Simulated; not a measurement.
Theory: DFT PBE, scalar-relativistic, plane waves, PAW.

Settings: cutoff 420 eV, Γ-centred mesh 4×4×6 on the computed 4-atom cell, Gaussian smearing of 0.02 eV; no spin polarisation.

```yaml
crystal:
  lattice:
    - [4.46568, -4.93628, -0.02423]
    - [4.45695, 4.92820, 0.08242]
    - [-4.12930, 0.05328, 4.39629]
  atoms:
    - { symbol: Na, position: [0.95153, 0.95302, 0.42722] }
    - { symbol: C, position: [0.01221, 0.00527, 0.00887] }
    - { symbol: N, position: [0.12136, 0.12680, 0.28311] }
    - { symbol: O, position: [0.89490, 0.89492, 0.73080] }
```

Q: Is this geometry at equilibrium? Which atom feels the largest force?

A: It isn't. Atom 3 (N) feels (0.07, -0.37, -2.10) eV/Å, 2.137 eV/Å in size.

Q: Give all forces and the stress.

A:
```tsv
atom	Fx	Fy	Fz
Na1	-0.151	-0.001	0.159
C2	0.040	0.627	1.129
N3	0.065	-0.370	-2.104
O4	0.046	-0.257	0.817
```
Stress (GPa, compression positive):
```
 0.02  0.00 -0.01
 0.00 -0.14 -0.12
-0.01 -0.12 -2.80
```

The cell holds chains, and where no dispersion correction was added their binding is poorly described.

Run time: the PBE single point behind this (4 atoms in its input) took 26 s on one thread (processor not recorded). The command was `dft run input.yaml --threads 1 --pin off --max-ram 1331MiB --backend cpu --events-out ev --progress --plain --runs-dir out`. The program was a development build.
